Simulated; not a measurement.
CdAs2: the effect of functional

Crystal: CdAs2.

```xyz
6
Lattice="-4.0191 4.0191 2.3628 4.0191 -4.0191 2.3628 4.0191 4.0191 -2.3628" Properties=species:S:1:pos:R:3 pbc="T T T"
Cd    0.0000    0.0000    0.0000
Cd    0.0000    4.0191    1.1814
As    2.0095    0.4960    1.7721
As    0.4960    2.0095    2.9535
As    2.0095    3.5231   -0.5907
As    3.5231    2.0095    0.5907
```

The cell is a database's computed one.

Alike in all runs:

```yaml
Program: an electronic-structure code
Task: band structure
Potentials_or_basis: built-in PAW
Cutoff: "420 eV (not typed: the program's choice for these potentials)"
k_mesh: 7 × 7 × 7
Occupations: fermi-dirac, width 0.05 eV
Spin: no spin polarisation
```

One run gave: gap on the mesh 0.16 eV; pressure -3.0 GPa. Which functional did it use?
A. PBE
B. LDA
C. PBEsol

B.

```tsv
functional	gap on the mesh (eV)	pressure (GPa)
LDA	0.16	-3.0
PBE	0.29	1.7
PBEsol	0.23	-1.3
```

Caveats: the k mesh misses the band edges, so the gap on the mesh is wider than the one along the path (some runs); the PAW data sets come from PBE, with cores solved anew for the run's functional, which leaves a small shift of forces and pressure (some runs).

Wall-clock times with 6 atoms in the input: PBE band structure, 41 s on 2 threads of Intel Xeon at 2.7 GHz; PBEsol band structure, 46 s on 2 threads of Intel Xeon at 2.7 GHz; LDA band structure, 1.7 min on one thread of Intel Xeon at 2.3 GHz. Each time covers all that its run computed. The hosts were shared with other jobs. The program was a development build.
